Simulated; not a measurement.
# CaNi2As2 under changes of volume

One of the cells (16.370 Å³/atom); the others are scaled copies at fixed shape and fractional positions:

```
CELL_PARAMETERS angstrom
-2.02844 2.02844 4.97312
2.02844 -2.02844 4.97312
2.02844 2.02844 -4.97312
ATOMIC_POSITIONS crystal
As 0.63220 0.63220 0.00000
As 0.36780 0.36780 0.00000
Ni 0.25000 0.75000 0.50000
Ni 0.75000 0.25000 0.50000
Ca 0.00000 0.00000 0.00000
```

The cell is a database's computed one.

```yaml
Program: an electronic-structure code
Functional: PBE
Potentials_or_basis: built-in PAW
Cutoff: "420 eV (not typed: the program's choice for these potentials)"
k_mesh: 9 × 9 × 9
Occupations: fermi-dirac, width 0.05 eV
Spin: collinear spin, ferromagnetic start
Starting_moments: "[0.0, 0.0, 1.0, 1.0, 0.0] μB"
```

```csv
volume (Å³/atom),energy over the lowest point (meV/atom),pressure (GPa),largest force (eV/Å)
15.388,?,?,?
15.715,24.62,7.8,0.526
16.042,11.47,5.2,0.363
16.370,3.45,2.8,0.213
16.697,0.00,0.7,0.075
17.025,0.64,-1.2,0.053
17.352,4.91,-2.9,0.171
```

What does the run at 15.388 Å³/atom give?

Energy over the lowest point 43.47 meV/atom; pressure 10.7 GPa; largest force 0.703 eV/Å.

Worked out: A Birch-Murnaghan fit of order 3 (a polynomial in V^(-2/3)) to the other rows has its minimum at 16.81 Å³/atom with B0 = V·E''(V) = 99 GPa and B' = 4.9 at fixed shape and positions, which overstates the stiffness. It gives 43.51 meV/atom at 15.388 Å³/atom, against the run's 43.47, and -dE/dV = 10.8 GPa, against 10.7.

Energies are extrapolated to zero smearing.

Caveats: the starting moments weren't kept.

Time and hardware: 7 timed runs behind this (PBE single point; inputs of 5 atoms) took 18 to 28 s of wall time each (median 20 s), on 2 threads of AMD EPYC 7B13 (Zen 3). Launch command: `dft run input.yaml --threads 2 --pin off --max-ram 5120MiB --backend cpu --events-out ev --progress --plain --runs-dir out`. The hosts were shared with other jobs. The program was a development build.
